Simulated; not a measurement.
Runs of the program on NbPd2. It takes space group Immm (No. 71, orthorhombic). The conventional cell has a = 2.835 Å, b = 3.945 Å, c = 8.441 Å, α = 90.00°, β = 90.00°, γ = 90.00°. Pd (site symmetry mm2) is surrounded by 5 Nb at 2.81 Å and 7 Pd at 2.81 to 2.84 Å. Nb (site symmetry mmm) is surrounded by 10 Pd at 2.81 Å and 2 Nb at 2.84 Å. The cell comes from a database or a generator and needn't be the stable form of this composition.

| task | level | cell | cutoff (eV) | basis error allowed | gap on the mesh (eV) | pressure (GPa) | V0 of scaled cells (Å³/atom) | B0 (GPa) | largest force (eV/Å) |
| --- | --- | --- | --- | --- | --- | --- | --- | --- | --- |
| equation of state | LDA | as given | - | 0.002 eV/atom | - | - | 14.91 | (b) | - |
| single point | PBEsol | atoms moved at random, drawn with an rms of 0.05 Å | 261 | 0.001 eV/atom | none | -6.0 | - | - | 0.41 |
| equation of state | r2SCAN | as given | - | 0.002 eV/atom | - | - | (a) | 211 | - |
| equation of state | PBEsol | as given | - | 0.001 eV/atom | - | - | 15.26 | (c) | - |
| single point | PBEsol | as given | 255 | 0.001 eV/atom | none | -6.3 | - | - | 0.07 |

Alike in all rows: potentials or basis all-electron LAPW, scalar-relativistic; no spin polarisation; k mesh 11 × 11 × 11; smearing fermi-dirac 0.05 eV.

**Question.** Fill in the values left out.

**Answer.** (a) 15.58; (b) 240; (c) 222.

Caveats: the cell was scaled at fixed shape and fractional positions, which overstates the stiffness of a crystal with free parameters, most of all of layers and chains (some runs).

A k mesh can miss the band edges, and the runs leave out spin-orbit coupling on Nb, Pd.

A gap of «none» marks a metal or a gap under the smearing width.

Wall time of the runs with 3 atoms in the input: PBEsol single point (2 runs), 94 s to 8.2 min each; LDA equation of state, 7.6 min; r2SCAN equation of state, 7.9 min; PBEsol equation of state, 10 min. They ran on 2 threads of Arm Neoverse V2. The times give a sense of scale, and aren't a controlled comparison. The hosts were shared, so the times are rough. The program was a development build.
